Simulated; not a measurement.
**How far is PAW off for Li3Pb?**

```
CELL_PARAMETERS angstrom
0.00000 3.34350 3.34350
3.34350 0.00000 3.34350
3.34350 3.34350 0.00000
ATOMIC_POSITIONS crystal
Li 0.50000 0.50000 0.50000
Li 0.25000 0.25000 0.25000
Li 0.75000 0.75000 0.75000
Pb 0.00000 0.00000 0.00000
```

Atoms are numbered in the order listed.

The cell is COD entry 1523128, as deposited and not checked against the literature; nothing was relaxed.

Spin–orbit coupling is left out, though it moves levels of the heavy atoms by tenths of an eV or more.

All numbers are computed: DFT, PBE, PAW with the program's default frozen-core files, scalar-relativistic; DFT, PBE, all-electron LAPW, scalar-relativistic.

For PAW: a Γ-centred 11×11×11 k mesh, Fermi–Dirac smearing of 0.05 eV, cutoff 420 eV, no spin polarisation. LAPW targets a basis error of 1 meV/atom. The runs share mesh, smearing and spin set-up. Plane-wave (PAW) pressures include the program's estimate of the Pulay term.

Stress and pressure are positive in compression.

Levels count from the Fermi level.

PAW results:

```csv
quantity,PAW
pressure (GPa),0.15
highest filled level at X (eV),-1.320
lowest empty level at X (eV),1.057
highest filled level at Γ (eV),-8.823
lowest empty level at Γ (eV),1.289
```

Question: What does all-electron LAPW give for the same quantities?

Answer: 
```tsv
quantity	LAPW
pressure (GPa)	0.16
highest filled level at X (eV)	-1.320
lowest empty level at X (eV)	1.057
highest filled level at Γ (eV)	-8.824
lowest empty level at Γ (eV)	1.289
```

Of two timed runs behind this (inputs of 4 atoms), the shorter took 20 s of wall time and the longer 27 s, on one thread of Arm Neoverse V2. Launch command: `dft run input.yaml --threads 1 --pin off --max-ram 4096MiB --backend cpu --events-out ev --progress --plain --runs-dir out`. The hosts were shared, and the program was a development build.
